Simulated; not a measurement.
Crystal: NiSe (Sederholmite).

```
Se Ni
1.0
     3.66130    0.00000    0.00000
    -1.83065    3.17078    0.00000
     0.00000    0.00000    5.35620
Se Ni
2 2
Direct
  0.66667 0.33333 0.75000
  0.33333 0.66667 0.25000
  0.00000 0.00000 0.50000
  0.00000 0.00000 0.00000
```

```yaml
Program: an electronic-structure code
Task: relaxation of cell and atoms
Functional: revPBE
Dispersion: D3(BJ)
Potentials_or_basis: built-in PAW
Cutoff: "420 eV (not typed: the program's choice for these potentials)"
k_mesh: 8 × 8 × 5
Occupations: fermi-dirac, width 0.05 eV
Spin: collinear spin, ferromagnetic start
Starting_moments: "[0.0, 0.0, 1.0, 1.0] μB"
```

At the start: volume 15.55 Å³/atom.

**Question.** How do energy, volume and symmetry change on relaxing?

**Answer.** It ends after 5 steps and the volume is 14.77 Å³/atom (-5.0 %); space group P6_3/mmc (No. 194, to 0.05 Å); moment 0.00 μB per cell.

Step by step:
| step | energy change (eV) | largest force (eV/Å) | volume (Å³) |
| --- | --- | --- | --- |
| 1 | 0.0000 | 0.0000 | 62.18 |
| 2 | -0.0586 | 0.0000 | 59.79 |
| 3 | -0.0632 | 0.0000 | 59.05 |
| 4 | -0.0633 | 0.0000 | 59.09 |
| 5 | -0.0622 | 0.0000 | 59.09 |

Final structure:
```
Se Ni
1.0
     3.62646    0.00000    0.00000
    -1.81323    3.14060    0.00000
     0.00000    0.00000    5.18864
Se Ni
2 2
Direct
  0.66667 0.33333 0.75000
  0.33333 0.66667 0.25000
  0.00000 0.00000 0.50000
  0.00000 0.00000 0.00000
```

Caveat: the plane-wave basis is chosen anew once the cell has moved, so the energies of steps on either side of that aren't comparable; the PAW data sets come from PBE, with cores solved anew for the run's functional, which leaves a small shift of forces and pressure; the starting moments weren't kept.

Timing: the revPBE+D3(BJ) cell relaxation behind this (4 atoms in its input) took 14 s (wall time) on 2 threads of Intel Xeon 6975P-C (Granite Rapids), with a peak memory of 0.51 GiB. Launch command: `dft run input.yaml --threads 2 --pin off --max-ram 5632MiB --backend cpu --events-out ev --progress --plain --runs-dir out`. The host was shared, so the time is rough. The program was a development build.
